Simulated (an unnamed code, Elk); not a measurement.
## Bands of TiB2

```yaml
crystal:
  lattice:
    - [3.02920, 0.00000, 0.00000]
    - [-1.51460, 2.62336, 0.00000]
    - [0.00000, 0.00000, 3.22840]
  atoms:
    - { symbol: Ti, position: [0.00000, 0.00000, 0.00000] }
    - { symbol: B, position: [0.33333, 0.66667, 0.50000] }
    - { symbol: B, position: [0.66667, 0.33333, 0.50000] }
```

Atom numbers follow the list: Ti1, B2, B3.

The cell is COD entry 2002799, as deposited and not checked against the literature; nothing was relaxed.

Method: DFT, TB-mBJ exchange potential with LDA correlation, all-electron APW+lo, Dirac cores, scalar-relativistic bands in Elk 11.2.3 with local patches.

Sampling and basis: a Γ-centred 12×12×10 k mesh, Fermi–Dirac smearing of 0.0816 eV, R·Kmax = 8 on the mean sphere radius, lmax = 10, no spin polarisation; the unnamed code's LAPW agrees with Elk's plain run of this crystal in finding no gap (where the two part, Elk's levels and gaps are left out).

Points in fractions of the reciprocal vectors of this cell: Γ (0, 0, 0), M (0.5, 0, 0), K (0.333, 0.333, 0), A (0, 0, 0.5), L (0.5, 0, 0.5), H (0.333, 0.333, 0.5). The path joins them by straight lines in the order Γ–M–K–Γ–A–L–H–A–L; legs that retrace an earlier one aren't tabulated. Energies are in eV from the Fermi level.

(1) Is there a gap?

(2) List the levels between -8 and 6 eV at the symmetry points.

Answers

(1) none: bands cross the Fermi level, a metal.

(2) 
Γ: -2.69 (×2), -2.12, -2.00, 1.76 (×2), 3.56 (×2)
M: -3.32, -3.17, -2.18, 1.21, 2.63, 3.11, 3.68
K: -7.29, -1.83 (×2), 1.33 (×2), 1.94
A: -7.39, -0.67 (×2), -0.21 (×2), 0.39 (×2), 1.63
L: -7.62, -4.71, -3.68, -2.91, 2.42, 2.79, 4.29, 4.42, 5.60, 5.79
H: -5.71, -2.99 (×2), 2.43, 4.06 (×2), 4.46 (×2)

Wall-clock times with 3 atoms in the input: unnamed code, 29 s on one thread (processor not recorded). The unnamed code was a development build.
